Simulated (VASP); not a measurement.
# Al2O3 (P-6m2) in VASP: further runs

Runs on Al2O3. Level: LDA. Tasks: single point.

Everything below comes from runs of VASP 6.6.1. Logs are shortened: lines on timing, memory, paths and dates and some standing lists are left out, and cuts for length are marked.

## 1. The undisturbed crystal

It takes space group P-6m2 (No. 187, hexagonal). The conventional cell has a = 2.884 Å, b = 2.884 Å, c = 9.337 Å, α = 90.00°, β = 90.00°, γ = 120.00°. Al (site symmetry 3m) is surrounded by 3 O at 1.80 Å. O (site symmetry 3m) is surrounded by 3 Al at 1.80 Å. Around O (site symmetry -6m2) lie 6 Al at 2.18 Å.

Measurements of this composition are mostly on another form, of space group No. 167.

## 2. Single point, LDA

File INCAR:

```
PREC = Accurate ; ENCUT = 400
EDIFF = 1E-7 ; ISMEAR = 0
SIGMA = 0.2 ; LREAL = F
LASPH = T ; NELM = 100
ALGO = Normal ; ISIF = 2
LWAVE = F ; LCHARG = F
NBANDS = 20 ; ADDGRID = F
```

File KPOINTS:

```
regular mesh
0
Gamma
  8 8 2
```

File POSCAR:

```
Al2O3
1.0
    2.8843249483      0.0000000000      0.0000000000
   -1.4421624742      2.4978986780      0.0000000000
    0.0000000000      0.0000000000      9.3367544600
Al O
2 3
Direct
    0.0201740000      0.0015410000      0.8459560000
   -0.0106190000      0.0116930000      0.1469690000
    0.3593880000      0.6969930000      0.7784420000
    0.6720950000      0.3356920000      0.0006800000
    0.2965360000      0.6254120000      0.2118800000
```

Potentials or basis: VASP PAW LDA potentials, release 64 (Al, O).

Command:

```console
cat potpaw_LDA.64/Al/POTCAR potpaw_LDA.64/O/POTCAR > POTCAR
mpirun -np 1 vasp_std > vasp.out
```

OUTCAR:

```text
PREC = Accurate
   ENCUT = 400
   EDIFF = 1E-7
   ISMEAR = 0
   LREAL = F
   LASPH = T
   NELM = 100
   ISIF = 2

 Found     68 irreducible k-points:

 Following reciprocal coordinates:
            Coordinates               Weight
  0.000000  0.000000  0.000000      1.000000
  0.125000 -0.000000  0.000000      2.000000
  0.000000  0.125000  0.000000      2.000000
 -0.125000  0.125000  0.000000      2.000000
  0.250000 -0.000000  0.000000      2.000000
  0.000000  0.250000  0.000000      2.000000
   k-points           NKPTS =     68   k-points in BZ     NKDIM =     68   number of bands    NBANDS=     20
   number of dos      NEDOS =    301   number of ions     NIONS =      5
   total plane-waves  NPLWV =  25600
   dimension x,y,z NGX =    20 NGY =   20 NGZ =   64
   dimension x,y,z NGXF=    40 NGYF=   40 NGZF=  128
   ions per type =               2   3
   NGX,Y,Z   is equivalent  to a cutoff of  11.53, 11.53, 11.40 a.u.
   NGXF,Y,Z  is equivalent  to a cutoff of  23.06, 23.06, 22.79 a.u.
 SYSTEM =  unknown system
   PREC   = accura    normal or accurate (medium, high low for compatibility)
   ISTART =      0    job   : 0-new  1-cont  2-samecut
   ICHARG =      2    charge: 1-file 2-atom 10-const
   ISPIN  =      1    spin polarized calculation?
   LNONCOLLINEAR =      F non collinear calculations
   LSORBIT =      F    spin-orbit coupling
   LASPH  =      T    aspherical Exc in radial PAW
   ENCUT  =  400.0 eV  29.40 Ry    5.42 a.u.   4.70  4.70 15.23*2*pi/ulx,y,z
   NELM   =    100;   NELMIN=  2; NELMDL= -5     # of ELM steps
   EDIFF  = 0.1E-06   stopping-criterion for ELM
   LREAL  =      F    real-space projection
   EDIFFG = 0.1E-05   stopping-criterion for IOM
   NSW    =      0    number of steps for IOM
   IBRION =     -1    ionic relax: 0-MD 1-quasi-New 2-CG
   NFREE  =      0    steps in history (QN), initial steepest desc. (CG)
   ISIF   =      2    stress and relaxation
   ISYM   =      2    0-nonsym 1-usesym 2-fastsym
   POTIM  = 0.5000    time-step for ionic-motion
   TEBEG  =    0.0;   TEEND  =   0.0 temperature during run
   PSTRESS=    0.0 pullay stress
   NELECT =      24.0000    total number of electrons
   NUPDOWN=      -1.0000    fix difference up-down
   EMIN   =  10.00;   EMAX   =-10.00  energy-range for DOS
   EFERMI =   0.00;   METHOD = LEGACY
   ISMEAR =     0;   SIGMA  =   0.20  broadening in eV -4-tet -1-fermi 0-gaus
   EFERMI_NEDOS =   21; number of points for ismear=-14 and -15
   IALGO  =     38    algorithm
   IMIX   =      4    mixing-type and parameters
     AMIX     =   0.40;   BMIX     =  1.00
     AMIX_MAG =   1.60;   BMIX_MAG =  1.00
  volume/ion in A,a.u.               =      13.45        90.79
  Fermi-wavevector in a.u.,A,eV,Ry     =   1.161111  2.194181 18.343074  1.348178
  Thomas-Fermi vector in A             =   2.297686
   LORBIT       =      0    0 simple, 1 ext, 2 COOP (PROOUT), +10 PAW based schemes
   GGA     = CA    functional components
   LHFCALC =     F    Hartree Fock is set to
   AEXX    =    0.0000 exact exchange contribution
   IVDW    =     0    specifies the selected vdW correction
   LEPSILON=     F    determine dielectric tensor
   LRPA    =     F    only Hartree local field effects (RPA)
 non-spin polarized calculation
 Gauss-broadening in eV      SIGMA  =   0.20
  energy-cutoff  :      400.00
  volume of cell :       67.27
 maximum number of plane-waves:      1243
   NGX =  9   NGY =  9   NGZ = 31

 number of electron      23.9999999 magnetization

 Free energy of the ion-electron system (eV)
  ---------------------------------------------------
  ext. energy  EPLUGINS =         0.00000000
  ---------------------------------------------------
  free energy    TOTEN  =       -39.88364276 eV

  energy without entropy =      -39.88364276  energy(sigma->0) =      -39.88364276

 E-fermi :   1.7032     XC(G=0):  -8.8528

 val. band max:        0.7699244975   @ k =  -0.2500   0.1250   0.0000
 cond. band min:       5.5696952116   @ k =   0.0000   0.0000   0.0000
 fundamental gap:      4.7997707142
 Fermi energy:         1.7032419943

 k-point     1 :       0.0000    0.0000    0.0000
  band No.  band energies     occupation
      1     -17.8490      2.00000
      2     -16.9970      2.00000
      3     -15.3678      2.00000
      4      -4.1606      2.00000
      5      -1.5617      2.00000
      6      -1.2618      2.00000
[... 12 lines left out ...]
     19      15.1199      0.00000
     20      15.3087      0.00000

 k-point     2 :       0.1250   -0.0000    0.0000
  band No.  band energies     occupation
      1     -17.6552      2.00000
      2     -16.8498      2.00000
      3     -15.2997      2.00000
      4      -4.0692      2.00000
      5      -2.0590      2.00000
      6      -1.6957      2.00000
[... 12 lines left out ...]
     19      14.0981      0.00000
     20      15.1451      0.00000

 k-point     3 :       0.0000    0.1250    0.0000
  band No.  band energies     occupation
      1     -17.6560      2.00000
      2     -16.8510      2.00000
      3     -15.2969      2.00000
      4      -4.0633      2.00000
      5      -2.0430      2.00000
      6      -1.6737      2.00000
[... 12 lines left out ...]
     19      14.2488      0.00000
     20      15.2041      0.00000

 k-point     4 :      -0.1250    0.1250    0.0000
  band No.  band energies     occupation
      1     -17.6555      2.00000
      2     -16.8503      2.00000
      3     -15.2981      2.00000
      4      -4.0672      2.00000
      5      -2.0805      2.00000
      6      -1.6980      2.00000
[... 12 lines left out ...]
     19      14.1738      0.00000
     20      15.1290      0.00000

 k-point     5 :       0.2500   -0.0000    0.0000
  band No.  band energies     occupation
      1     -17.1300      2.00000
      2     -16.4682      2.00000
      3     -15.1610      2.00000
      4      -4.2163      2.00000
      5      -3.4015      2.00000
      6      -2.5114      2.00000
[... 12 lines left out ...]
     19      13.3520      0.00000
     20      14.2441      0.00000

 k-point     6 :       0.0000    0.2500    0.0000
  band No.  band energies     occupation
      1     -17.1339      2.00000
      2     -16.4758      2.00000
      3     -15.1453      2.00000
      4      -4.1832      2.00000
      5      -3.4392      2.00000
      6      -2.5292      2.00000
[... 12 lines left out ...]
     19      13.3824      0.00000
     20      14.0503      0.00000

 [... further k-points ...]
[... 5 lines left out ...]
  --------------------------------------------------------------------------------------
  -------------------------------------------------------------------------------------
  Total       -3.6283798     -1.3785223     -2.2226001     -0.2198427      3.3283488     -0.2862828
  in kB      -86.4188307    -32.8329146    -52.9367122     -5.2360981     79.2728496     -6.8185316
  external PRESSURE =     -57.3961525 kB  Pullay stress =       0.0000000 kB

 VOLUME and BASIS-vectors are now :
 -----------------------------------------------------------------------------
  energy-cutoff  :      400.00
  volume of cell :       67.27
      direct lattice vectors                 reciprocal lattice vectors
     2.884324948  0.000000000  0.000000000     0.346701574  0.200168247  0.000000000
    -1.442162474  2.497898678  0.000000000     0.000000000  0.400336494  0.000000000
     0.000000000  0.000000000  9.336754460     0.000000000  0.000000000  0.107103598

 POSITION                                       TOTAL-FORCE (eV/Angst)
 -----------------------------------------------------------------------------------
      0.05597      0.00385      7.89848        -0.474319      1.128745      1.142333
      2.83683      0.02921      1.37221        -0.063583     -3.225884     -1.339424
      0.03141      1.74102      7.26812         0.544782     -1.251326     -0.319890
      1.45442      0.83852      0.00635        -0.131333     -0.092768     -0.751418
     -0.04664      1.56222      1.97827         0.124453      3.441233      1.268400
 -----------------------------------------------------------------------------------
    total drift:                                0.000396      0.000027     -0.000094

  FREE ENERGIE OF THE ION-ELECTRON SYSTEM (eV)
  ---------------------------------------------------
  free  energy   TOTEN  =       -39.8836427590 eV

  energy  without entropy=      -39.8836427590  energy(sigma->0) =      -39.88364276
```

Run time: 39 s. Hardware: 1 thread of AMD EPYC 9R45 (Zen 5), shared host; peak memory 0.14 GiB.

The run converged, but some of its settings lie outside the range that counts as converged, so its numbers aren't taken as properties of the crystal.

What came out:

| Item | Value |
| --- | --- |
| Free energy | -39.8836 eV |
| Largest force | 3.670 eV/Å |
| Band gap on the k mesh | 4.80 eV, indirect (least direct gap 5.10 eV) |

Caveat: the cutoff is under 1.25 times the usual one of these potentials, so pressure, stress and relaxed cells hold a basis-set (Pulay) error.

## 3. Single point, LDA

INCAR, as its differences from that of step 2:

```diff
@@ -2,3 +2,3 @@
 EDIFF = 1E-7 ; ISMEAR = 0
-SIGMA = 0.2 ; LREAL = F
+SIGMA = 0.01 ; LREAL = F
 LASPH = T ; NELM = 100
```

KPOINTS is that of step 2.

POSCAR is that of step 2.

Potentials or basis: VASP PAW LDA potentials, release 64 (Al, O).

Command:

```console
cat potpaw_LDA.64/Al/POTCAR potpaw_LDA.64/O/POTCAR > POTCAR
mpirun -np 1 vasp_std > vasp.out
```

Wall time 40 s (1 thread of AMD EPYC 9R45 (Zen 5), shared host); peak memory 0.14 GiB.

The run converged, but some of its settings lie outside the range that counts as converged, so its numbers aren't taken as properties of the crystal.

What came out:

- Free energy: -39.8836 eV
- Largest force: 3.670 eV/Å
- Band gap on the k mesh: 4.80 eV, indirect (least direct gap 5.10 eV)

Caveat: the cutoff is under 1.25 times the usual one of these potentials, so pressure, stress and relaxed cells hold a basis-set (Pulay) error.

## 4. For comparison

An earlier run on the cell as given: functional PBE; potentials or basis VASP PAW PBE potentials, release 64 (Al, O); cutoff 520 eV; k mesh 11 × 11 × 3; occupations fermi-dirac, width 0.05 eV; no spin polarisation.

* Pressure: 0.1 GPa
* Largest force: 0.012 eV/Å
* Band gap on the k mesh: 4.77 eV, indirect (least direct gap 5.01 eV)
